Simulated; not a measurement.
The system is PbO (Litharge).

```
Pb O
1.0
     3.99000    0.00000    0.00000
     0.00000    3.99000    0.00000
     0.00000    0.00000    5.01000
Pb O
2 2
Cartesian
  1.9950 0.0000 3.8076
  0.0000 1.9950 1.2024
  1.9950 1.9950 0.0000
  0.0000 0.0000 0.0000
```

Base run:

- Program: an electronic-structure code
- Functional: r2SCAN
- Potentials or basis: all-electron LAPW, scalar-relativistic
- Cutoff: 294 eV
- Density cutoff: 1176 eV
- Basis error allowed: 0.002 eV/atom
- k mesh: 7 × 7 × 6
- Occupations: fermi-dirac, width 0.05 eV
- Spin: no spin polarisation

Its results: band gap on the k mesh 1.71 eV, indirect (least direct gap 2.80 eV); pressure -0.3 GPa; largest force 0.400 eV/Å.

Problem. The run is repeated on the same cell with these changes: functional from r2SCAN to LDA. What comes out?

Solution. Band gap on the k mesh 1.38 eV, indirect (least direct gap 2.29 eV); pressure -3.6 GPa; largest force 0.599 eV/Å.

r2SCAN gives the wider gap, since meta-GGAs in the generalised Kohn-Sham scheme recover part of the derivative discontinuity.

Caveats: spin-orbit coupling is left out, which as a rule narrows the gap of such compounds by several tenths of an eV; the mesh misses the band edges, which the band path finds closer together.

Not every run made on this cell is shown here.

Wall times with 4 atoms in the input: LDA band structure, 33 s; r2SCAN band structure, 35 s. They ran on 2 threads of Arm Neoverse V2. Launch command: `dft run input.yaml --threads 2 --pin off --max-ram 6144MiB --backend cpu --events-out ev --progress --plain --runs-dir out`. Each time covers all that its run computed. The hosts were shared, and the program was a development build.
